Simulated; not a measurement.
An input for the program (ScSi2):

Contents of run.py:

```python
import json

import numpy as np

import dft as az

calculation = (
    az.Crystal.from_extxyz("ScSi2.xyz")
    .calculation()
    .kpoints(7, 7, 5)
    .functional("pbesol", dispersion="d3bj")
    .pseudopotentials(kind="nc")
    .hubbard(projectors="all-electron-ortho-atomic")
    .hubbard("Sc", "d", u_eff=4.0)
    .scf(extra_bands=7)
    .occupations(method="fd1", width=0.05)
    .density_of_states(energy_step=0.05, projected=True, nscf_kmesh=(11, 11, 8))
    .forces()
    .stress()
    .band_table(publish=True)
)
outcome = calculation.run(threads=2, events_out="events.jsonl")

report = outcome.report
for line in open("events.jsonl"):
    event = json.loads(line)
    if event["event"] == "scf_iter":
        d = event["data"]
        print(f"SCF {d['iter']:3d}  HF = {d['harris_foulkes_ev']:.6f} eV  dr2 = {d['dr2_ev']:.2e} eV")
    elif event["event"] in ("relax_step", "md_step"):
        d = event["data"]
        print(f"{event['event']} {d['step']:3d}  E = {d['lagrangian_ev']:.6f} eV")
np.set_printoptions(precision=5, suppress=True, linewidth=110)
print("converged:", report["converged"], "after", report["n_iterations"], "iterations")
print(f"free energy {report['free_energy_ev']:.6f} eV, Fermi level {report['fermi_energy_ev']:.4f} eV")
for key in ("band_edges_ev", "magnetization_mub", "site_moments_mub", "site_moments_nc_mub", "forces_ev_ang",
                "stress_gpa"):
    if report.get(key) is not None:
        print(key, np.array(report[key]), sep="\n")
```

The input ScSi2.xyz:

```xyz
3
Lattice="3.6600000000 0.0000000000 0.0000000000 -1.8300000000 3.1696529779 0.0000000000 0.0000000000 0.0000000000 3.8700000000" Properties=species:S:1:pos:R:3 pbc="T T T"
Sc     0.0505171500      0.0390406157     -0.0385529400
Si     1.7350266600      1.0810418446      1.9627672500
Si     0.0301126500      2.0449808600      1.9651743900
```

Potentials or basis: NC.

The run is started by

```bash
$ python run.py
```

**Question.** What does the program do with it?

**Answer.** The run stopped without a result. It printed:

Output:

```text
Traceback (most recent call last):
  File "run.py", line 16, in <module>
  [frames inside libraries left out]
dft.errors.InputError: .occupations('fd1'): not one of fermi_dirac, gaussian, methfessel_paxton, cold, fixed, tetrahedron, tetrahedron_uncorrected, explicit  [scf.occupations.method]
```

The run behind this (3 atoms in its input) lasted 0.43 s of wall time on 2 threads of Arm Neoverse V1. The host was shared, and the program was a development build.
